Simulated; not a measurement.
**Band structure of RbAlF4**

```
Rb Al F
1.0
     3.65860    0.00000    0.00000
     0.00000    3.65860    0.00000
     0.00000    0.00000    6.30610
Rb Al F
1 1 4
Cartesian
  1.8293 1.8293 3.1530
  0.0000 0.0000 0.0000
  1.8293 0.0000 0.0000
  0.0000 1.8293 0.0000
  0.0000 0.0000 1.7468
  0.0000 0.0000 4.5593
```

Atom numbers follow the list: Rb1, Al2, F3, F4, F5, F6.

Conventional cell: a = 3.659 Å, b = 3.659 Å, c = 6.306 Å, α = 90.00°, β = 90.00°, γ = 90.00°. Rb (atom 1) has 8 F at 2.94 Å as nearest neighbours. Al (atom 2) has 6 F at 1.75 to 1.83 Å as nearest neighbours. F (atom 3) has 2 Al at 1.83 Å as nearest neighbours. F (atom 5) is surrounded by 1 Al at 1.75 Å.

The cell is COD entry 1000453, as deposited and not checked against the literature; nothing was relaxed.

Level of theory: DFT, PBE, all-electron LAPW, scalar-relativistic.

Sampling and basis: a Γ-centred 6×6×3 k mesh, Fermi–Dirac smearing of 0.02 eV, basis error target 1 meV/atom, no spin polarisation.

Points in fractions of the reciprocal vectors of this cell: Γ (0, 0, 0), X (0, 0.5, 0), M (0.5, 0.5, 0), Z (0, 0, 0.5), R (0, 0.5, 0.5), A (0.5, 0.5, 0.5). The path joins them by straight lines in the order Γ–X–M–Γ–Z–R–A–Z–X; legs that retrace an earlier one aren't tabulated. Energies are in eV from the top of the valence band.

**Question.** Metal or insulator at this level of theory?

**Answer.** An insulator or semiconductor: gap 7.17 eV, indirect from X (0, 0.5, 0) to Γ.

**Question.** Tabulate bands 35 to 40, counted from the lowest band of the run, along the path.

**Answer.** 
```
k (1/Å)  point  band 35  band 36  band 37  band 38  band 39  band 40
   0.00      Γ    -0.68    -0.46    -0.46     7.17     9.00     9.81
   0.21           -0.59    -0.53    -0.49     7.50     9.24     9.99
   0.43           -0.82    -0.54    -0.26     8.35     9.57    10.75
   0.64           -0.85    -0.60    -0.07     9.30     9.82    10.52
   0.86      X    -0.84    -0.63     0.00     9.60    10.24    10.30
   1.07           -0.64    -0.50    -0.02    10.04    10.34    10.45
   1.29           -0.62    -0.25    -0.05    10.53    10.82    10.85
   1.50           -0.38    -0.13    -0.09    10.55    10.83    11.34
   1.72      M    -0.30    -0.10    -0.10    10.46    10.99    11.57
   2.02           -0.45    -0.14    -0.10    10.30    11.00    11.31
   2.32           -0.59    -0.30    -0.22     9.18    11.00    11.05
   2.63           -0.59    -0.51    -0.50     7.81     9.54    10.13
   2.93      Γ    -0.68    -0.46    -0.46     7.17     9.00     9.81
   3.06           -0.74    -0.47    -0.47     7.28     9.01     9.79
   3.18           -0.87    -0.48    -0.48     7.61     9.04     9.68
   3.31           -0.85    -0.50    -0.50     8.09     9.07     9.30
   3.43      Z    -0.84    -0.50    -0.50     8.56     8.85     9.09
   3.64           -0.57    -0.54    -0.50     8.78     9.03     9.39
   3.86           -0.62    -0.48    -0.32     9.15     9.42    10.26
   4.07           -0.71    -0.46    -0.22     9.49     9.68    10.82
   4.29      R    -0.75    -0.46    -0.20     9.62     9.71    10.99
   4.50           -0.69    -0.55    -0.17     9.91    10.08    10.94
   4.72           -0.61    -0.36    -0.09    10.43    10.79    11.15
   4.93           -0.39    -0.10    -0.03    10.58    10.67    11.00
   5.15      A    -0.30     0.00     0.00    10.37    10.61    11.26
   5.45           -0.46    -0.17    -0.06    10.56    10.84    10.90
   5.75           -0.65    -0.42    -0.25     9.98    10.23    11.07
   6.06           -0.57    -0.56    -0.51     9.07     9.19     9.62
   6.36      Z    -0.84    -0.50    -0.50     8.56     8.85     9.09
   6.61           -0.57    -0.53    -0.50     8.35     9.26     9.56
   6.86           -0.69    -0.51    -0.29     8.64     9.55    10.70
   7.11           -0.87    -0.57    -0.09     9.32     9.81    10.50
   7.35      X    -0.84    -0.63     0.00     9.60    10.24    10.30
```

Cost: the run behind this (6 atoms in its input) took 25 s on 2 threads (processor not recorded). The program was a development build.
